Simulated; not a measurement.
A generator proposed this cell of Hf₃Te₂.

Space group Pmmm (No. 47). a = 4.523 Å, b = 5.286 Å, c = 6.382 Å, α = 90.00°, β = 90.00°, γ = 90.00°
```csv
atom,site,symmetry,x,y,z
Hf,2m,m2m,0.0000,0.2603,0.0000
Hf,1h,mmm,0.5000,0.5000,0.5000
Te,2s,mm2,0.5000,0.0000,0.7167
```

Computed with DFT PBE, scalar-relativistic, plane waves, PAW. Settings: cutoff 420 eV, Γ-centred mesh 4×4×4 on the computed 5-atom cell, Gaussian smearing of 0.10 eV; no spin polarisation.

The zero of energy is the elements' standard structures at the same level; no fitted shifts are applied.

**Question.** How far from equilibrium is it?

**Answer.** The pressure is -4.1 GPa (the mean over three directions, positive in compression), the largest force is 2.95 eV/Å, and the energy is +0.57 eV/atom against the elements. The shortest distance is 2.53 Å.

**Question.** Is it a good guess?

**Answer.** A rough one: relaxing gains about 0.43 eV/atom (the start's value is from the coarse mesh, so the gain is rough) in 18 ionic steps and ends at +0.13 eV/atom on the finer mesh. The symmetry stays Pmmm (No. 47). The volume per atom shrinks by 14.3 %, from 30.5 to 26.2 Å³. The shortest distance goes from 2.53 Å (Hf–Hf) to 2.74 Å (Hf–Hf). Conventional cell: a = 3.540 Å, b = 5.653 Å, c = 6.538 Å. Around Hf on a site of symmetry m2m lie 1 Hf at 2.74 Å, 4 Te at 2.89 Å, 1 Hf at 2.91 Å, 2 Hf at 3.54 Å and 4 Hf at 3.96 Å; Hf on a site of symmetry mmm has 4 Te at 3.21 Å, 2 Hf at 3.54 Å and 8 Hf at 3.96 Å; Te is surrounded by 4 Hf at 2.89 Å, 1 Te at 3.02 Å, 2 Hf at 3.21 Å and 3 Te at 3.52–3.54 Å.

The last run used a 10×8×6 mesh (in the run's order of axes) for its 5-atom cell and Gaussian smearing of 0.10 eV. Spin–orbit coupling, which can matter for Hf and Te, is left out. The reference form of Te is held partly by dispersion forces, which this level lacks. The relaxation can't lower the symmetry of the start, and the grade says only how near the guess is to its own end. Symmetry constrained the relaxation, so the result can be a saddle point. Another cell of Hf3Te2 relaxed alike, in I4/mmm (a Materials Project cell), lies 0.74 eV/atom lower, so this cell isn't the stable form at this level.

Wall times with 5 atoms in the input, where recorded: PBE single point, 8.8 s; PBE cell relaxation (4 runs), 41 s to 7 min each. They ran on one thread of Intel Xeon 6975P-C (Granite Rapids). Launch command: `dft run input.yaml --threads 1 --pin off --max-ram 2560MiB --backend cpu --events-out ev --progress --plain --runs-dir out`. Each time covers all that its run computed. The hosts were shared with other jobs. The program was a development build.
